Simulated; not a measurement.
# GaAs: a single-point run

The task is a single-point run on GaAs. The structure is shown as the input types it.

Computed with an electronic-structure code (density functional or hybrid calculation with the settings of its input, plane waves (as first typed), unless a step's input says otherwise).

5 further runs of the same task are left out: 2 for a known fault of the program, 3 that didn't finish.

## 1. The starting structure

The structure is cubic, space group F-43m (No. 216). The conventional cell has a = 5.666 Å, b = 5.666 Å, c = 5.666 Å, α = 90.00°, β = 90.00°, γ = 90.00°. Ga (site symmetry -43m) has 4 As at 2.45 Å as nearest neighbours. As (site symmetry -43m) is surrounded by 4 Ga at 2.45 Å.

Structure file:

```
CELL_PARAMETERS angstrom
0.00000 2.83308 2.83308
2.83308 0.00000 2.83308
2.83308 2.83308 0.00000
ATOMIC_POSITIONS crystal
Ga 0.00000 0.00000 0.00000
As 0.25000 0.25000 0.25000
```

## 2. The calculation

input.yaml reads:

```yaml
crystal:
  lattice:
    - [0.0, 2.833083191, 2.833083191]
    - [2.833083191, 0.0, 2.833083191]
    - [2.833083191, 2.833083191, 0.0]
  atoms:
    - { symbol: Ga, position: [0.0, 0.0, 0.0] }
    - { symbol: As, position: [0.25, 0.25, 0.25] }
kpoints:
  mp_grid: { grid: [6, 6, 6] }
hamiltonian:
  xc: pbesol
scf:
  occupations: { method: fixed }
  n_extra_bands: 4
  max_iter: 79
output:
  forces: true
  stress: true
  eigenvalues: true
basis:
  ecutrho_ratio: 2
```

Launch:

```sh
> dft run input.yaml --threads 4 --pin off --max-ram 3686MiB --backend cpu --events-out ev --progress --plain --runs-dir out
```

**Question.** How will this run end, and is anything wrong with its input?

The run converged and reported no error, with warnings (cutoff below recommended). Its log warns: «basis.ecutrho_ratio = 2 (ecutrho = 840 eV) is below the records' recommended 1680 eV»

The suspect setting: basis.ecutrho_ratio is 2. The grid or cutoff for the density and potential is too coarse for the wavefunction basis: a density holds Fourier components up to twice the waves' wavevector.

To check: delete basis.ecutrho_ratio (the default then holds).

Of two timed runs behind this (inputs of 2 atoms), the shorter needed 0.85 s of wall time and the longer 1.1 s, on 4 threads of Arm Neoverse N1. Among them: PBEsol single point, 1.1 s. The hosts were shared, so the times are rough. The program was a development build.
